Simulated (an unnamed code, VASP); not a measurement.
## Two plane-wave programs on AlCu

```
Al Cu
1.0
     3.11468   -0.05995    0.05995
    -0.05995    3.11468    0.05995
     0.05995    0.05995    3.11468
Al Cu
1 1
Direct
  0.99422 0.99422 0.00578
  0.50578 0.50578 0.49422
```

Alike in both runs: task single point; functional PBEsol; k mesh 12 × 12 × 12; occupations gaussian, width 0.1 eV; no spin polarisation.

|  | VASP | unnamed code |
| --- | --- | --- |
| version | VASP 6.6.1 | unnamed code |
| potentials or method | VASP PAW PBE potentials, release 64 (Al, Cu) | scalar-relativistic, plane waves, PAW |
| plane-wave cutoff (eV) | 520 | 420 |
| valence electrons in the cell | 14 | 22 |

The unnamed code gave:

- gap on the k mesh at the Fermi level (eV): none
- pressure (GPa): -13.2
- largest component of the traceless stress (GPa): 0.81
- rms of the force components (eV/Å): 0.123

Q: What did VASP give for the same quantities?

A: gap on the k mesh at the Fermi level (eV): none; pressure (GPa): -12.3; largest component of the traceless stress (GPa): 0.83; rms of the force components (eV/Å): 0.124.

Atom by atom the forces differ by 0.001 eV/Å (rms over components). A gap of «none» marks a metal or a gap that the smearing closes. The two sets of potentials don't hold the same shells in valence.

Caveats: the PAW data sets were made with another functional, which shifts forces and pressure a little (VASP).
